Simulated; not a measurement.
# LiFePO₄: Electric field gradients

The cell is a COD entry, ions relaxed with PBE at fixed cell.

```yaml
crystal:
  lattice:
    - [10.08600, 0.00000, 0.00000]
    - [0.00000, 5.93900, 0.00000]
    - [0.00000, 0.00000, 4.78700]
  atoms:
    - { symbol: Li, position: [0.00000, 0.00000, 0.00000] }
    - { symbol: Li, position: [0.00000, 0.50000, 0.00000] }
    - { symbol: Li, position: [0.50000, 0.00000, 0.50000] }
    - { symbol: Li, position: [0.50000, 0.50000, 0.50000] }
    - { symbol: Fe, position: [0.27942, 0.75000, 0.02813] }
    - { symbol: Fe, position: [0.72058, 0.25000, 0.97187] }
    - { symbol: Fe, position: [0.22058, 0.25000, 0.52813] }
    - { symbol: Fe, position: [0.77942, 0.75000, 0.47187] }
    - { symbol: P, position: [0.09307, 0.75000, 0.58358] }
    - { symbol: P, position: [0.90693, 0.25000, 0.41642] }
    - { symbol: P, position: [0.40693, 0.25000, 0.08358] }
    - { symbol: P, position: [0.59307, 0.75000, 0.91642] }
    - { symbol: O, position: [0.09222, 0.75000, 0.26291] }
    - { symbol: O, position: [0.90778, 0.25000, 0.73709] }
    - { symbol: O, position: [0.40778, 0.25000, 0.76291] }
    - { symbol: O, position: [0.59222, 0.75000, 0.23709] }
    - { symbol: O, position: [0.45234, 0.75000, 0.78435] }
    - { symbol: O, position: [0.54766, 0.25000, 0.21565] }
    - { symbol: O, position: [0.04766, 0.25000, 0.28435] }
    - { symbol: O, position: [0.95234, 0.75000, 0.71565] }
    - { symbol: O, position: [0.16692, 0.95711, 0.71613] }
    - { symbol: O, position: [0.83308, 0.45711, 0.28387] }
    - { symbol: O, position: [0.33308, 0.04289, 0.21613] }
    - { symbol: O, position: [0.66692, 0.54289, 0.78387] }
    - { symbol: O, position: [0.83308, 0.04289, 0.28387] }
    - { symbol: O, position: [0.16692, 0.54289, 0.71613] }
    - { symbol: O, position: [0.66692, 0.95711, 0.78387] }
    - { symbol: O, position: [0.33308, 0.45711, 0.21613] }
```

Atom numbers follow the list; atoms alike are taken as one site, whose name carries the number of the first.

Computed with an electronic-structure code: DFT, PBE+U (U = 4.0 eV on Fe d), plane waves and PAW, scalar-relativistic, collinear spin, 420 eV cutoff, Γ-centred 3×4×5 k-points, Fermi–Dirac smearing 0.02 eV. Start moments as typed (μB): 0 0 0 0 4 -4 4 -4 0 0 0 0 0 0 0 0 0 0 0 0 0 0 0 0 0 0 0 0 by atom.

Conventions: |V_zz| ≥ |V_yy| ≥ |V_xx|, η = (V_xx − V_yy)/V_zz, C_Q = eQV_zz/h.

Li-6: I = 1, Q = -0.8080 mb; ¹⁷O: I = 5/2, Q = -25.58 mb. Q values from Pyykkö, Mol. Phys. 116, 1328 (2018).

```csv
site,atoms (order as listed),first shell,V_zz (10²¹ V/m²),η,C_Q (MHz)
Li,"1, 2, 3, 4",6 O at 2.07–2.18 Å,-0.090,0.79,0.002
Fe,"5, 6, 7, 8",6 O at 2.03–2.24 Å,17.74,0.30,–
P,"9, 10, 11, 12",4 O at 1.54–1.57 Å,-1.58,0.57,–
O13,"13, 14, 15, 16","1 P at 1.54 Å, 2 Li at 2.16 Å, 1 Fe at 2.20 Å; also 1 Fe at 3.31 Å",8.90,0.27,-5.50
O17,"17, 18, 19, 20","1 P at 1.55 Å, 2 Li at 2.07 Å, 1 Fe at 2.10 Å",8.37,0.36,-5.18
O21,"21, 22, 23, 24, 25, 26, …","1 P at 1.57 Å, 2 Fe at 2.03–2.24 Å, 1 Li at 2.18 Å",8.38,0.50,-5.18
```

At O13, O17 and O21 V_zz points along its shortest bond, to P (within 4°) in each case.

Fe, P have no stable isotope with a ground-state quadrupole moment in the table, so no C_Q is given.

At this cell the PBE+U pressure is 5 GPa, so with PBE+U the cell would grow if it were relaxed. The largest force is 0.3 eV/Å, so the atoms aren't at the calculated equilibrium and relaxing them would move these values. Runs of this kind can end above the lowest electronic state. With these PAW files V_zz is typically within 2 to 3 % of all-electron values, but misses above 10 % occur on Fe, Li. The database positions were far from equilibrium, so the relaxed structure may not be the compound's real one. The magnetic order is the one that the run reached from its start moments, not necessarily the measured one; the program found signs of a lower order.

Time and hardware: the run behind this (28 atoms in its input) took 1.7 min on 4 threads of Intel Xeon 6975P-C (Granite Rapids), with a peak memory of 4.3 GiB. The command was `dft run input.yaml --threads 4 --pin off --max-ram 8192MiB --backend cpu --events-out ev --progress --plain --runs-dir out`. The host was shared, so the time is rough. The program was a development build.
